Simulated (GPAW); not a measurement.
# HoSe in GPAW: convergence with smearing width (eV)

Input of the first run (smearing width (eV) 0.5); the others differ in this setting and in those tied to it:

Contents of run.py:

```python
from ase import Atoms
from ase.dft.bandgap import bandgap
from ase.io import write
from ase.units import GPa
from gpaw import GPAW, PW

atoms = Atoms(['Ho', 'Se'],
              cell=[[0.0, 2.84, 2.84],
                    [2.84, 0.0, 2.84],
                    [2.84, 2.84, 0.0]],
              scaled_positions=[[0.0, 0.0, 0.0],
                                [0.5, 0.5, 0.5]],
              pbc=True)
atoms.set_initial_magnetic_moments([4.0, 0.0])

calc = GPAW(mode=PW(800),
            xc='PBE',
            kpts={'size': (6, 6, 6), 'gamma': True},
            occupations={'name': 'marzari-vanderbilt', 'width': 0.5},
            nbands=27,
            convergence={'density': 1e-05, 'energy': 1e-05},
            maxiter=100,
            txt='gpaw.txt')
atoms.calc = calc
energy = atoms.get_potential_energy()
forces = atoms.get_forces()
stress = atoms.get_stress()
calc.write('gs.gpw')
write('result.traj', atoms)
print(f'Energy: {energy:.6f} eV')
print('Forces (eV/A):')
print(forces.round(4))
print('Stress (GPa):', (stress / GPa).round(3))
print('Moments:', calc.get_magnetic_moments().round(3))
print('Fermi level:', round(calc.get_fermi_level(), 4), 'eV')
print(f'Gap: {bandgap(calc)[0]:.4f} eV, direct: {bandgap(calc, direct=True)[0]:.4f} eV')
```

Potentials or basis: GPAW PAW data sets (gpaw-data 1.2.1), pw.

Command:

```sh
$ OMP_NUM_THREADS=1 python run.py
```

Hardware: 1 thread of Arm Neoverse V1, on a shared host.

**Question.** The values tried are 0.5, 0.3, 0.2, 0.15, 0.1, 0.05, 0.025, 0.01, loosest first. From which on does the energy stay within 1 meV/atom of the tightest run that finished?

**Answer.** From 0.025 on.

| smearing width (eV) | energy less the tightest run, at zero smearing (meV/atom) | pressure (GPa) | largest site moment (μB) | SCF cycles | CPU time (s) | peak memory (GiB) |
| --- | --- | --- | --- | --- | --- | --- |
| 0.5 | -175.95 | 6.75 | 3.38 | 16 | 73 | 0.23 |
| 0.3 | -81.43 | 6.37 | 3.38 | 16 | 75 | 0.23 |
| 0.2 | -41.53 | 6.10 | 3.39 | 16 | 74 | 0.23 |
| 0.15 | -24.93 | 5.97 | 3.39 | 17 | 80 | 0.23 |
| 0.1 | -11.34 | 5.88 | 3.38 | 18 | 84 | 0.23 |
| 0.05 | -2.09 | 5.78 | 3.38 | 18 | 82 | 0.23 |
| 0.025 | -0.19 | 5.75 | 3.38 | 18 | 81 | 0.23 |
| 0.01 | 0.00 | 5.75 | 3.38 | 18 | 81 | 0.23 |

Against the tightest run, the pressure stays within 0.1 GPa from 0.05 on; the largest site moment stays within 0.02 μB from 0.5 on. Narrower smearing needs a denser k mesh, so at a fixed mesh the narrowest width isn't the most accurate. The tightest run that finished is the yardstick and may itself not be fully converged.

Caveat, for the tightest run too: one-centre terms of the f shell are cut off; the magnetic or orbital state may not be the lowest; this smearing can pin the Fermi level at a band edge; spin-orbit coupling is left out, which moves the levels of the heavy elements; without U or exact exchange the f levels are misplaced, which can close gaps and shift moments and volumes. The state reached can hang on the start; a lower one may exist.
